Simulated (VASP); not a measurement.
Runs of VASP 6.6.1 on TiIN. It takes space group Pmmn (No. 59, orthorhombic). The conventional cell has a = 3.515 Å, b = 3.941 Å, c = 8.955 Å, α = 90.00°, β = 90.00°, γ = 90.00°. I (site symmetry mm2) has 2 Ti at 2.74 Å and 1 N at 3.09 Å as nearest neighbours. Ti (site symmetry mm2) is surrounded by 4 N at 2.01 to 2.02 Å. Around N (site symmetry mm2) lie 4 Ti at 2.01 to 2.02 Å. 

```csv
cell,target pressure,gap on the mesh (eV),pressure (GPa)
relaxed,-,(a),0.0
relaxed to 2 GPa,2 GPa,0.16,2.0
relaxed to 5 GPa,5 GPa,0.15,5.0
relaxed to 10 GPa,10 GPa,0.16,10.0
relaxed to 20 GPa,20 GPa,0.21,20.0
relaxed to 30 GPa,30 GPa,0.27,30.0
```

Alike in all rows: task relaxation of cell and atoms; level PBEsol; potentials or basis VASP PAW PBE potentials, release 64 (I, Ti_sv, N); no spin polarisation; k mesh 6 × 5 × 3; cutoff (eV) 600; smearing fermi-dirac 0.05 eV.

Problem. Estimate the missing entries.

Solution. (a) 0.19.

Caveats: the PAW data sets were made with another functional, which shifts forces and pressure a little; spin-orbit coupling is left out, which moves the levels of the heavy elements; an odd mesh through Γ misses points on the zone boundary, where band edges often lie; this functional lacks dispersion, which binds the layers, so the pressure and a relaxed spacing across them are unreliable; the cell is relaxed towards a set pressure, so the enthalpy falls and the energy may rise (some runs).

A k mesh can miss the band edges, and the runs leave out spin-orbit coupling on I.

Timing: 6 timed runs behind this (PBEsol cell relaxation; inputs of 6 atoms) took 6.9 to 20 min of wall time each (median 16 min), on one MPI rank of Intel Xeon Platinum 8488C (Sapphire Rapids). Launch command: `mpirun -np 1 vasp_std > vasp.out`. The hosts were shared with other jobs.
